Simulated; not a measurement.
# SrTl: a tetragonal deformation path

An exercise on one series of results from a longer session: the logs are not shown, and one member is left open.

Method: DFT r2SCAN, scalar-relativistic, plane waves, PAW.

## The structure to begin with

It takes space group Pm-3m (No. 221, cubic). The conventional cell has a = 4.032 Å, b = 4.032 Å, c = 4.032 Å, α = 90.00°, β = 90.00°, γ = 90.00°. Around Sr (site symmetry m-3m) lie 8 Tl at 3.49 Å. Tl (site symmetry m-3m) has 8 Sr at 3.49 Å in its first shell of neighbours.

Coordinates:

```
CELL_PARAMETERS angstrom
4.03200 0.00000 0.00000
0.00000 4.03200 0.00000
0.00000 0.00000 4.03200
ATOMIC_POSITIONS crystal
Sr 0.00000 0.00000 0.00000
Tl 0.50000 0.50000 0.50000
```

Source of the structure: the Crystallography Open Database.

Set-up of the first run:

Contents of input.yaml:

```yaml
crystal:
  lattice:
    - [4.032, 0.0, 0.0]
    - [0.0, 4.032, 0.0]
    - [0.0, 0.0, 4.032]
  atoms:
    - { symbol: Sr, position: [0.0, 0.0, 0.0] }
    - { symbol: Tl, position: [0.5, 0.5, 0.5] }
basis:
  ecutwfc: 500
kpoints:
  mp_grid: { grid: [4, 4, 4] }
hamiltonian:
  xc: r2scan
scf:
  occupations: { method: gaussian, width: 0.1 }
output:
  forces: true
  stress: true
  eigenvalues: true
```

The run is started by

```bash
$ dft run input.yaml --threads 1 --pin off --max-ram 2560MiB --backend cpu --events-out ev --progress --plain --runs-dir out
```

Among the steps run: Quick check of gap, pressure and forces; The undisturbed cell; Point ρ = 0.707; ρ = 1.414; At ρ = 0.850; At ρ = 1.200; ρ = 0.780; ρ = 1.300; At ρ = 0.920; Point ρ = 1.100; Point ρ = 0.650; ρ = 1.500; At ρ = 0.960; At ρ = 1.050.

One of the session's tables, all rows but one given; the rest of the session is left out.

Collected from the runs (energy zero: the undisturbed cell):

```
    ρ  ΔE (meV/atom)  pressure (GPa)
0.650          444.3             1.0
0.707          270.8             0.7
0.780              ?               ?
0.850           52.3             0.7
0.920           14.4             0.8
0.960            3.7             0.8
1.000            0.0             0.8
1.050            4.8             0.8
1.100           15.9             0.8
1.200           44.6             0.7
1.300           83.6             0.5
1.414          121.4             0.1
1.500          159.3            -0.2
```

Estimate the missing values for ρ = 0.780.

Worked estimate for «ΔE (meV/atom)». A straight line through the neighbours (0.707, 270.8) and (0.850, 52.3) gives 270.8 + (52.3 − 270.8) × (0.780 − 0.707) / (0.850 − 0.707) = 159.3; a parabola fitted to 4 rows on both sides gives 129.6.

**Answer.** ΔE (meV/atom): 129.0; pressure (GPa): 0.7. In «ΔE (meV/atom)» the line misses by +30.3 and the parabola by +0.6.

Cost: 14 of the runs behind this (r2SCAN single point; inputs of 2 atoms) took 2.7 to 99 s of wall time each (median 70 s), on one thread of AMD EPYC 7R43 (Zen 3) or Arm Neoverse N1. The hosts were shared, and the program was a development build.
